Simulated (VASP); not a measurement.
# SiRu (Pm-3m) in VASP: further runs

One crystal, SiRu, is run at these levels: PBE; tasks: single point.

Program: VASP 6.6.1. These are calculated values, not measurements. Logs are shortened: lines on timing, memory, paths and dates and some standing lists are left out, and cuts for length are marked.

**1. Starting point**

The structure is cubic, space group Pm-3m (No. 221). Conventional cell: a = 2.916 Å, b = 2.916 Å, c = 2.916 Å, α = 90.00°, β = 90.00°, γ = 90.00°. Ru (site symmetry m-3m) has 8 Si at 2.53 Å as nearest neighbours. Around Si (site symmetry m-3m) lie 8 Ru at 2.53 Å.

The cell comes from a database or a generator and needn't be the stable form of this composition.

**2. Single point, PBE**

INCAR

```
PREC     = Normal         # precision mode
ENCUT    = 500            # plane-wave cutoff, eV
EDIFF    = 1E-7           # SCF threshold, eV
ISMEAR   = 1              # smearing method
SIGMA    = 0.15           # smearing width, eV
LREAL    = False          # projectors in reciprocal space
LASPH    = True           # aspherical terms in the spheres
NELM     = 100            # most SCF steps
ALGO     = Normal         # electronic algorithm
ISIF     = 2              # what is computed and relaxed
LWAVE    = False          # write WAVECAR
LCHARG   = False          # write CHGCAR
GGA      = PE             # functional
NBANDS   = 16             # bands
ADDGRID  = False
```

KPOINTS

```
regular mesh
0
Gamma
  16 16 16
```

POSCAR

```
SiRu
1.0
    2.9161240700      0.0000000000      0.0000000000
    0.0000000000      2.9161240700      0.0000000000
    0.0000000000      0.0000000000      2.9161240700
Ru Si
1 1
Direct
    0.0000000000      0.0000000000      0.0000000000
    0.5000000000      0.5000000000      0.5000000000
```

Potentials or basis: VASP PAW PBE potentials, release 64 (Ru_pv, Si).

On the command line:

```sh
$ cat potpaw_PBE.64/Ru_pv/POTCAR potpaw_PBE.64/Si/POTCAR > POTCAR
$ mpirun -np 1 vasp_std > vasp.out
```

OUTCAR:

```text
PREC = Normal
   ENCUT = 500
   EDIFF = 1E-7
   ISMEAR = 1
   LREAL = False
   LASPH = True
   NELM = 100
   ISIF = 2
   GGA = PE

 Found    165 irreducible k-points:

 Following reciprocal coordinates:
            Coordinates               Weight
  0.000000  0.000000  0.000000      1.000000
  0.062500  0.000000  0.000000      6.000000
  0.125000  0.000000  0.000000      6.000000
  0.187500  0.000000  0.000000      6.000000
  0.250000  0.000000  0.000000      6.000000
  0.312500  0.000000  0.000000      6.000000
   k-points           NKPTS =    165   k-points in BZ     NKDIM =    165   number of bands    NBANDS=     16
   number of dos      NEDOS =    301   number of ions     NIONS =      2
   total plane-waves  NPLWV =   4096
   dimension x,y,z NGX =    16 NGY =   16 NGZ =   16
   dimension x,y,z NGXF=    32 NGYF=   32 NGZF=   32
   ions per type =               1   1
   NGX,Y,Z   is equivalent  to a cutoff of   9.12,  9.12,  9.12 a.u.
   NGXF,Y,Z  is equivalent  to a cutoff of  18.24, 18.24, 18.24 a.u.
 SYSTEM =  unknown system
   PREC   = normal    normal or accurate (medium, high low for compatibility)
   ISTART =      0    job   : 0-new  1-cont  2-samecut
   ICHARG =      2    charge: 1-file 2-atom 10-const
   ISPIN  =      1    spin polarized calculation?
   LNONCOLLINEAR =      F non collinear calculations
   LSORBIT =      F    spin-orbit coupling
   LASPH  =      T    aspherical Exc in radial PAW
   ENCUT  =  500.0 eV  36.75 Ry    6.06 a.u.   5.32  5.32  5.32*2*pi/ulx,y,z
   NELM   =    100;   NELMIN=  2; NELMDL= -5     # of ELM steps
   EDIFF  = 0.1E-06   stopping-criterion for ELM
   LREAL  =      F    real-space projection
   EDIFFG = 0.1E-05   stopping-criterion for IOM
   NSW    =      0    number of steps for IOM
   IBRION =     -1    ionic relax: 0-MD 1-quasi-New 2-CG
   NFREE  =      0    steps in history (QN), initial steepest desc. (CG)
   ISIF   =      2    stress and relaxation
   ISYM   =      2    0-nonsym 1-usesym 2-fastsym
   POTIM  = 0.5000    time-step for ionic-motion
   TEBEG  =    0.0;   TEEND  =   0.0 temperature during run
   PSTRESS=    0.0 pullay stress
   NELECT =      18.0000    total number of electrons
   NUPDOWN=      -1.0000    fix difference up-down
   EMIN   =  10.00;   EMAX   =-10.00  energy-range for DOS
   EFERMI =   0.00;   METHOD = LEGACY
   ISMEAR =     1;   SIGMA  =   0.15  broadening in eV -4-tet -1-fermi 0-gaus
   EFERMI_NEDOS =   21; number of points for ismear=-14 and -15
   IALGO  =     38    algorithm
   IMIX   =      4    mixing-type and parameters
     AMIX     =   0.40;   BMIX     =  1.00
     AMIX_MAG =   1.60;   BMIX_MAG =  1.00
  volume/ion in A,a.u.               =      12.40        83.67
  Fermi-wavevector in a.u.,A,eV,Ry     =   1.471272  2.780301 29.451737  2.164642
  Thomas-Fermi vector in A             =   2.586428
   LORBIT       =      0    0 simple, 1 ext, 2 COOP (PROOUT), +10 PAW based schemes
   GGA     = PE    functional components
   LHFCALC =     F    Hartree Fock is set to
   AEXX    =    0.0000 exact exchange contribution
   IVDW    =     0    specifies the selected vdW correction
   LEPSILON=     F    determine dielectric tensor
   LRPA    =     F    only Hartree local field effects (RPA)
 non-spin polarized calculation
 Methfessel and Paxton  Order N= 1 SIGMA  =   0.15
  energy-cutoff  :      500.00
  volume of cell :       24.80
 maximum number of plane-waves:       647
   NGX = 11   NGY = 11   NGZ = 11

 number of electron      18.0000028 magnetization

 Free energy of the ion-electron system (eV)
  ---------------------------------------------------
  ext. energy  EPLUGINS =         0.00000000
  ---------------------------------------------------
  free energy    TOTEN  =       -15.89808391 eV

  energy without entropy =      -15.89770428  energy(sigma->0) =      -15.89795737

 E-fermi :  13.5586     XC(G=0): -13.2476

 val. band max:       13.5584805831   @ k =   0.4375   0.4375   0.4375
 cond. band min:      13.5632334137   @ k =   0.5000   0.4375   0.2500
 fundamental gap:      0.0047528307
 Fermi energy:        13.5586052127

 k-point     1 :       0.0000    0.0000    0.0000
  band No.  band energies     occupation
      1     -29.4193      2.00000
      2     -29.4193      2.00000
      3     -29.4193      2.00000
      4       0.2334      2.00000
      5       8.3081      2.00000
      6       8.3081      2.00000
[... 8 lines left out ...]
     15      24.4428      0.00000
     16      25.0191      0.00000

 k-point     2 :       0.0625    0.0000    0.0000
  band No.  band energies     occupation
      1     -29.4302      2.00000
      2     -29.4183      2.00000
      3     -29.4183      2.00000
      4       0.3101      2.00000
      5       8.3162      2.00000
      6       8.3398      2.00000
[... 8 lines left out ...]
     15      24.4451      0.00000
     16      25.2735      0.00000

 k-point     3 :       0.1250    0.0000    0.0000
  band No.  band energies     occupation
      1     -29.4611      2.00000
      2     -29.4156      2.00000
      3     -29.4156      2.00000
      4       0.5378      2.00000
      5       8.3098      2.00000
      6       8.4321      2.00000
[... 8 lines left out ...]
     15      24.4480      0.00000
     16      26.1374      0.00000

 k-point     4 :       0.1875    0.0000    0.0000
  band No.  band energies     occupation
      1     -29.5072      2.00000
      2     -29.4115      2.00000
      3     -29.4115      2.00000
      4       0.9093      2.00000
      5       8.1994      2.00000
      6       8.5762      2.00000
[... 8 lines left out ...]
     15      24.4498      0.00000
     16      27.5708      0.00000

 k-point     5 :       0.2500    0.0000    0.0000
  band No.  band energies     occupation
      1     -29.5613      2.00000
      2     -29.4067      2.00000
      3     -29.4067      2.00000
      4       1.4132      2.00000
      5       7.8705      2.00000
      6       8.7565      2.00000
[... 8 lines left out ...]
     15      24.4507      0.00000
     16      27.6110      0.00000

 k-point     6 :       0.3125    0.0000    0.0000
  band No.  band energies     occupation
      1     -29.6149      2.00000
      2     -29.4018      2.00000
      3     -29.4018      2.00000
      4       2.0340      2.00000
      5       7.2774      2.00000
      6       8.9498      2.00000
[... 8 lines left out ...]
     15      24.4509      0.00000
     16      26.2794      0.00000

 [... further k-points ...]
[... 5 lines left out ...]
  --------------------------------------------------------------------------------------
  -------------------------------------------------------------------------------------
  Total        0.8611732      0.8611732      0.8611732      0.0000000      0.0000000     -0.0000000
  in kB       55.6394874     55.6394874     55.6394874      0.0000000      0.0000000     -0.0000000
  external PRESSURE =      55.6394874 kB  Pullay stress =       0.0000000 kB

 VOLUME and BASIS-vectors are now :
 -----------------------------------------------------------------------------
  energy-cutoff  :      500.00
  volume of cell :       24.80
      direct lattice vectors                 reciprocal lattice vectors
     2.916124070  0.000000000  0.000000000     0.342920938  0.000000000  0.000000000
     0.000000000  2.916124070  0.000000000     0.000000000  0.342920938  0.000000000
     0.000000000  0.000000000  2.916124070     0.000000000  0.000000000  0.342920938

 POSITION                                       TOTAL-FORCE (eV/Angst)
 -----------------------------------------------------------------------------------
      0.00000      0.00000      0.00000         0.000000      0.000000      0.000000
      1.45806      1.45806      1.45806         0.000000      0.000000      0.000000
 -----------------------------------------------------------------------------------
    total drift:                                0.000000      0.000000     -0.000000

  FREE ENERGIE OF THE ION-ELECTRON SYSTEM (eV)
  ---------------------------------------------------
  free  energy   TOTEN  =       -15.8980839117 eV

  energy  without entropy=      -15.8977042797  energy(sigma->0) =      -15.89795737
```

OSZICAR:

```text
N       E                     dE             d eps       ncg     rms          rms(c)
DAV:   1     0.121452660259E+03    0.12145E+03   -0.98425E+03  5280   0.108E+03
DAV:   2    -0.145475458473E+02   -0.13600E+03   -0.13121E+03  5992   0.307E+02
DAV:   3    -0.166081018206E+02   -0.20606E+01   -0.20527E+01  6520   0.392E+01
DAV:   4    -0.166180158555E+02   -0.99140E-02   -0.99090E-02  6592   0.293E+00
DAV:   5    -0.166181221368E+02   -0.10628E-03   -0.10628E-03  6752   0.261E-01    0.169E+01
DAV:   6    -0.160223535994E+02    0.59577E+00   -0.28866E+00  5744   0.179E+01    0.413E+00
DAV:   7    -0.159177773383E+02    0.10458E+00   -0.30537E-01  5656   0.598E+00    0.385E+00
DAV:   8    -0.158981104804E+02    0.19667E-01   -0.43719E-02  5976   0.172E+00    0.346E-01
DAV:   9    -0.158980940539E+02    0.16426E-04   -0.52763E-04  6664   0.179E-01    0.257E-01
DAV:  10    -0.158980950774E+02   -0.10235E-05   -0.17681E-04  5768   0.146E-01    0.325E-02
DAV:  11    -0.158980847745E+02    0.10303E-04   -0.15478E-05  6104   0.437E-02    0.996E-03
DAV:  12    -0.158980840625E+02    0.71201E-06   -0.24381E-07  6584   0.420E-03    0.228E-03
DAV:  13    -0.158980839412E+02    0.12132E-06   -0.10130E-08  3672   0.833E-04    0.467E-04
DAV:  14    -0.158980839117E+02    0.29438E-07   -0.68366E-10  3392   0.239E-04
   1 F= -.15898084E+02 E0= -.15897957E+02  d E =-.379632E-03
```

It took 9.2 s on 1 thread of Intel Xeon 6975P-C (Granite Rapids), shared host; peak memory 0.16 GiB.

The run converged, but some of its settings lie outside the range that counts as converged, so its numbers aren't taken as properties of the crystal.

Results:

* Free energy: -15.8981 eV
* Pressure: 5.6 GPa
* Band gap on the k mesh: none (metal or under the smearing width)

**3. Single point, PBE**

INCAR: that of step 2 with these lines changed.

```diff
@@ -1,2 +1,2 @@
-PREC     = Normal         # precision mode
+PREC     = Accurate       # precision mode
 ENCUT    = 500            # plane-wave cutoff, eV
@@ -5,3 +5,3 @@
 SIGMA    = 0.15           # smearing width, eV
-LREAL    = False          # projectors in reciprocal space
+LREAL    = Auto         
 LASPH    = True           # aspherical terms in the spheres
```

KPOINTS is that of step 2.

POSCAR is that of step 2.

Potentials or basis: VASP PAW PBE potentials, release 64 (Ru_pv, Si).

On the command line:

```sh
$ cat potpaw_PBE.64/Ru_pv/POTCAR potpaw_PBE.64/Si/POTCAR > POTCAR
$ mpirun -np 1 vasp_std > vasp.out
```

Wall time 37 s (1 thread of Intel Xeon 6975P-C (Granite Rapids), shared host); peak memory 0.17 GiB.

The run converged, but some of its settings lie outside the range that counts as converged, so its numbers aren't taken as properties of the crystal.

What came out:

| Item | Value |
| --- | --- |
| Free energy | -15.8996 eV |
| Pressure | 5.6 GPa |
| Band gap on the k mesh | none (metal or under the smearing width) |

**4. For comparison**

An earlier run on the cell as given: functional PBE; potentials or basis VASP PAW PBE potentials, release 64 (Ru_pv, Si); cutoff 520 eV; k mesh 9 × 9 × 9; occupations fermi-dirac, width 0.05 eV; no spin polarisation.

* Pressure: 5.7 GPa
* Band gap on the k mesh: none (metal or under the smearing width)
